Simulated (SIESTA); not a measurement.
Crystal: Cu3N.

```
Cu N
1.0
     3.80700    0.00000    0.00000
     0.00000    3.80700    0.00000
     0.00000    0.00000    3.80700
Cu N
3 1
Direct
  0.00000 0.00000 0.50000
  0.00000 0.50000 0.00000
  0.50000 0.00000 0.00000
  0.00000 0.00000 0.00000
```

Base run:

* Program: SIESTA 5.4.2
* Functional: PBE
* Potentials or basis: PseudoDojo 0.4 standard (PBE files)
* Basis: DZP (energy shift 0.003 Ry; two zetas on semicore shells)
* Grid cutoff: 800 Ry
* Energy shift: 0.003 Ry
* k mesh: 7 × 7 × 7
* Occupations: fermi-dirac, width 0.05 eV
* Spin: no spin polarisation

Its results: pressure 3.2 GPa.

Q: The run is repeated on the same cell with these changes: functional from PBE to PBEsol; potentials or basis from PseudoDojo 0.4 standard (PBE files) to PseudoDojo 0.4 standard (PBEsol files). What comes out?

A: Pressure -2.8 GPa.

Caveats: short orbitals over semicore shells can move pressures by several GPa; the basis of atomic orbitals isn't converged, which shifts pressures, moduli and gaps; the basis holds too few empty states to meet the f-sum rule, so the spectrum is short of weight at high energy (some runs).

Timing: of two timed runs behind this (inputs of 4 atoms), the shorter needed 60 s of wall time and the longer 75 s, on one thread of Arm Neoverse V2. For example: PBEsol band structure, 60 s. Launch command: `siesta < Cu3N.fdf > Cu3N.out 2>&1`. The hosts were shared, so the times are rough.
